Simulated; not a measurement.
**Relaxation of As₂Ru**

The calculation used DFT r2SCAN, scalar-relativistic, plane waves, PAW. (500 eV cutoff, 6×4×10 k-mesh, Gaussian smearing of 0.02 eV, no spin polarisation)

What was changed in Sb2Os: Os → Ru, Sb → As on all its sites, cell and atoms relaxed.

Command:

```bash
dft run input.yaml --threads 1 --pin off --max-ram 2560MiB --backend cpu --events-out ev --progress --plain --runs-dir out
```

Input:

```yaml
crystal:
  lattice:
    - [5.5991303795, 0.0, 0.0]
    - [0.0, 6.3083676253, 0.0]
    - [0.0, 0.0, 3.0423256532]
  atoms:
    - { symbol: As, position: [0.1818975722, 0.3588937028, 0.0] }
    - { symbol: As, position: [0.8181024278, 0.6411062972, 0.0] }
    - { symbol: As, position: [0.6818975722, 0.1411062972, 0.5] }
    - { symbol: As, position: [0.3181024278, 0.8588937028, 0.5] }
    - { symbol: Ru, position: [0.0, 0.0, 0.0] }
    - { symbol: Ru, position: [0.5, 0.5, 0.5] }
basis:
  ecutwfc: 500
kpoints:
  mp_grid: { grid: [6, 4, 10] }
hamiltonian:
  xc: r2scan
scf:
  occupations: { method: gaussian, width: 0.02 }
output:
  forces: true
  stress: true
  eigenvalues: true
relax:
  adjacent_minimum: "off"
  f_tol: 0.01
  max_steps: 60
  cell: { stress_tol: 0.1 }
```

F is the free energy. Steps run on the plane waves of an earlier cell, but the last one, and at times one on the way, on a freshly chosen basis, so a repeated geometry can differ a little in energy.

Steps:

```
step F − F(1) (eV) largest force component (eV/Å) V (Å³/atom) P (GPa)
   1         0.0000                           0.586       17.910    -7.77
   2        -0.0614                           0.903       16.026     8.78
   3        -0.3015                           0.229       17.053    -1.47
   4        -0.3196                           0.074       16.886    -0.21
   5        -0.3201                           0.036       16.871    -0.12
   6        -0.3208                           0.004       16.860     0.00
   7        -0.3191                           0.004       16.860    -0.01
```

Relaxed structure:

```cif
data_structure
_symmetry_space_group_name_H-M 'P 1'
_symmetry_Int_Tables_number 1
_cell_length_a 5.4349
_cell_length_b 6.2027
_cell_length_c 3.0008
_cell_angle_alpha 90.000
_cell_angle_beta 90.000
_cell_angle_gamma 90.000
_cell_volume 101.16
loop_
_atom_site_label
_atom_site_type_symbol
_atom_site_fract_x
_atom_site_fract_y
_atom_site_fract_z
_atom_site_occupancy
As1 As 0.17088 0.36678 0.00000 1
As2 As 0.82912 0.63322 0.00000 1
As3 As 0.67088 0.13322 0.50000 1
As4 As 0.32912 0.86678 0.50000 1
Ru1 Ru 0.00000 0.00000 0.00000 1
Ru2 Ru 0.50000 0.50000 0.50000 1
```

It takes space group Pnnm (No. 58, orthorhombic). Conventional cell: a = 5.435 Å, b = 6.203 Å, c = 3.001 Å, α = 90.00°, β = 90.00°, γ = 90.00°. As (site symmetry m) has 3 Ru at 2.46 to 2.48 Å and 1 As at 2.49 Å as nearest neighbours. Ru (site symmetry 2/m) is surrounded by 6 As at 2.46 to 2.48 Å.

The run converged. The run took 6.7 min on 1 thread of Arm Neoverse V1 (shared host), peak memory 0.88 GiB.